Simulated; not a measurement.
## 39K fingerprints of the forms of KAlH4

The numbers come from a DFT calculation (PBE, plane waves and PAW, scalar-relativistic, 420 eV cutoff). Q(39K) = 60.30 mb, I = 3/2. The cells come from the COD, with the atoms relaxed (PBE, cell held). Spin–orbit coupling is left out.

Q: Rank the structures by their largest 39K |C_Q|, smallest first.
A. I4_1/a, 12 atoms in the cell run; K site: 8 H at 2.74–2.80 Å
B. Pnma, 24 atoms in the cell run; K site: 10 H at 2.71–3.21 Å

A: A (0.275 MHz), B (0.810 MHz).

Time and hardware: of two timed runs behind this, the shorter needed 36 s of wall time and the longer 60 s, on one thread of Arm Neoverse V1 or Arm Neoverse V2. Shared hosts; development build.
